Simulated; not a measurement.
**A run on ZrS that went wrong**

The input below was meant for crystalline ZrS, with PBE, plane waves and PAW.

```yaml
crystal:
  lattice:
    - [0.0, 2.625, 2.625]
    - [2.625, 0.0, 2.625]
    - [2.625, 2.625, 0.0]
  atoms:
    - { symbol: Zr, position: [0.0, 0.0, 0.0] }
    - { symbol: S, position: [0.5, 0.5, 0.5], spin: 2.0 }
basis:
  ecutwfc: 420
kpoints:
  mp_grid: { grid: [14, 14, 14] }
hamiltonian:
  xc: pbe
scf:
  occupations: { method: gaussian, width: 0.1 }
output:
  forces: true
  stress: true
  eigenvalues: true
  populations: true
magnetization:
  spin_polarized: false
```

Command:

```bash
dft run input.yaml --threads 1 --pin off --max-ram 2560MiB --backend cpu --events-out ev --progress --plain --runs-dir out
```

From the log:

```text
Error: inconsistent input (magnetization.spin_polarized): false but per-atom `spin:`, `per_species`, `initial_magnetization`, `magnetic_field`, or `spin_locking` is set
```

**Question.** What is wrong, and how is it cured?

**Answer.** The fault is starting moments without spin polarisation. Moments need two spin channels. The cure is the moments removed, as this run is meant to be without spin (a magnetic crystal would need spin polarisation switched on instead).

Mended input, as a difference:

```diff
 crystal:
   atoms:
-    - { symbol: S, position: [0.5, 0.5, 0.5], spin: 2.0 }
+    - { symbol: S, position: [0.5, 0.5, 0.5] }
-magnetization:
-  spin_polarized: false
```

With the mended input the run converges and gives no gap, a pressure of -1.62 GPa.

The mended run took 2.4 s on 1 thread of Intel(R) Xeon(R) 6975P-C (Granite Rapids) (shared host), peak memory 0.39 GiB.